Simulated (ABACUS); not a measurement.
Wanted: the native input for an ABACUS 3.10.1 run.

- Task: single point
- Functional: PBE
- Potentials or basis: PseudoDojo NC SR 0.4.1 PBE standard
- Cutoff: 1320 eV
- Density cutoff: 5279 eV
- Basis: plane waves
- k mesh: 8 × 8 × 8
- Occupations: fermi-dirac, width 0.05 eV
- Spin: collinear spin, ferromagnetic start
- Starting moments: [0.0, 4.0] μB
- Radial cutoff of the potentials (pseudo_rcut): 10 bohr
- SCF threshold on the density: 1e-08
- Max SCF steps: 100
- Eigensolver: dav
- Mixing: broyden
- Mixing share: 0.4
- Symmetry key: 1

Crystal: MnAu.

```
CELL_PARAMETERS angstrom
3.18872 0.00000 0.00000
0.00000 3.18872 0.00000
0.00000 0.00000 3.30986
ATOMIC_POSITIONS crystal
Au 0.98159 0.99356 0.01002
Mn 0.49892 0.50159 0.50343
```

The cell comes from a database or a generator and needn't be the stable form of this composition.

The cell isn't the ideal one: atoms moved at random, drawn with an rms of 0.05 Å.

The input as run:

INPUT

```
INPUT_PARAMETERS
suffix              MnAu
calculation         scf
basis_type          pw
pseudo_dir          ./
symmetry            1
dft_functional      pbe
ecutwfc             97
pseudo_rcut         10
nspin               2
nbands              23
ks_solver           dav
smearing_method     fd
smearing_sigma      0.00367493
scf_thr             1e-08
scf_nmax            100
mixing_type         broyden
mixing_beta         0.4
cal_force           1
cal_stress          1
kpar                4
```

STRU

```
ATOMIC_SPECIES
Au 196.9666 Au.upf
Mn 54.9380 Mn.upf

LATTICE_CONSTANT
1.8897261246

LATTICE_VECTORS
3.1887250000 0.0000000000 0.0000000000
0.0000000000 3.1887250000 0.0000000000
0.0000000000 0.0000000000 3.3098630000

ATOMIC_POSITIONS
Direct

Au
0.0
1
-0.0184080000 -0.0064360000 0.0100240000 1 1 1 mag 0

Mn
0.0
1
0.4989240000 0.5015910000 0.5034320000 1 1 1 mag 4
```

KPT

```
K_POINTS
0
Gamma
8 8 8 0 0 0
```

Potentials or basis: PseudoDojo NC SR 0.4.1 PBE standard, plane waves.

Launch:

```sh
$ OMP_NUM_THREADS=1 mpirun -np 4 abacus > log
```

Results of the run:

* Pressure: -0.6 GPa
* Largest force: 0.247 eV/Å
* Band gap on the k mesh: none (metal or under the smearing width)
* Net moment: 4.17 μB per cell
* Absolute moment: 4.33 μB per cell

Run time: 78 s on 4 MPI ranks on AMD EPYC 9R45 96-Core Processor (Zen 5), with other jobs on the host, peak memory 1.2 GiB a rank.
